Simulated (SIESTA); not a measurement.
TiS2:

```
CELL_PARAMETERS angstrom
3.41200 0.00000 0.00000
-1.70600 2.95488 0.00000
0.00000 0.00000 5.69500
ATOMIC_POSITIONS crystal
Ti 0.00000 0.00000 0.00000
S 0.66667 0.33333 0.75000
S 0.33333 0.66667 0.25000
```

Base run:

* Program: SIESTA 5.4.2
* Functional: PBE
* Potentials or basis: PseudoDojo 0.4 standard (PBE files)
* Basis: SZ (energy shift 0.003 Ry)
* Grid cutoff: 800 Ry
* Energy shift: 0.003 Ry
* k mesh: 9 × 9 × 5
* Occupations: fermi-dirac, width 0.05 eV
* Spin: no spin polarisation

Its results: band gap on the k mesh none (metal or under the smearing width); pressure 4.2 GPa; largest force 0.038 eV/Å.

Task: The run is repeated on the same cell with these changes: basis from SZ (energy shift 0.003 Ry) to DZDP (energy shift 0.003 Ry; two zetas on semicore shells). What comes out?

Result: Band gap on the k mesh none (metal or under the smearing width); pressure 1.0 GPa; largest force 0.081 eV/Å.

Caveats: the basis of atomic orbitals isn't converged, which shifts pressures, moduli and gaps; the basis has no polarisation orbitals (some runs).

Cost: of two timed runs behind this (PBE single point; inputs of 3 atoms), the shorter needed 16 s of wall time and the longer 67 s, on one thread of Intel Xeon 6975P-C (Granite Rapids). Launch command of the longer: `siesta TiS2.fdf > TiS2.out 2>&1`. The hosts were shared with other jobs, which can slow a run.
